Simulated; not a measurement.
## Sensitivity of the gradients in CuH6BrN2 to the input

Cell: a computed structure from the Materials Project (it need not be an observed phase).

Space group C2/c (No. 15); a = 6.6759, b = 12.8717, c = 5.8057 Å, β = 114.63°.

```
site  Wyckoff  site symmetry       x       y       z
  Cu       4a             -1  0.0000  0.0000  0.5000
  H3       8f              1  0.2956  0.8844  0.2871
  H5       8f              1  0.2734  0.8717  0.9917
  H7       8f              1  0.4003  0.3113  0.4125
  Br       4e              2  0.5000  0.8634  0.7500
   N       8f              1  0.1843  0.8795  0.0999
```

One atom of each set is listed; the run and its k-mesh use a cell of 20 atoms with edges of 7.25, 7.25, 5.81 Å.

Reference run. Method: Kohn–Sham DFT, PBE, plane waves and PAW, scalar-relativistic, 420 eV cutoff, Γ-centred 5×5×5 k-points, Fermi–Dirac smearing 0.02 eV.

Problem. The input is changed as follows: `basis.ecutwfc`: not typed → 400 eV; `hamiltonian.hubbard`: not typed → {sites: [{species: Cu, l: d, u_eff: 8.0}], double_counting: fll}; `kpoints.mp_grid.shift`: not typed → [0.5, 0.5, 0.5]. What happens to V_zz (10²¹ V/m²) and η?

Solution. 

```tsv
site	V_zz reference	η reference	V_zz changed	η changed
Cu	-9.02	0.36	-15.64	0.17
H3	3.11	0.07	3.12	0.07
H5	3.05	0.07	3.06	0.07
H7	3.21	0.07	3.22	0.07
Br	6.09	0.38	5.97	0.43
N	-3.96	0.09	-4.03	0.08
```

The largest change of V_zz is on Cu, from -9.02 to -15.64. In per cent, |V_zz| changes by +73 on Cu, 0 on H, -2 on Br, +2 on N (all sites that start above 0.5). Where |V_zz| stays above 0.1, η moves most on Cu, from 0.36 to 0.17. At these positions the changed run has forces up to 0.4 eV/Å, so its atoms aren't at their own equilibrium. SCF iterations: 8 and 11. New warnings: cutoff below recommended. In the changed run the cutoff of 400 eV lies below the one recommended for these PAW files, so its values aren't converged ones.

On the reference run: Semilocal functionals underestimate gradients at Cu(I) with two or three neighbours, in Cu₂O by a fifth to nearly a half. The lattice is static: at room temperature NH₃ may turn and average the couplings of its hydrogen.

Timing: of two timed runs behind this (inputs of 20 atoms), the shorter took 46 s of wall time and the longer 62 s, on one thread of Arm Neoverse V1. Launch command: `dft run input.yaml --threads 1 --pin off --max-ram 2560MiB --backend cpu --events-out ev --progress --plain --runs-dir out`. The hosts were shared with other jobs. The program was a development build.
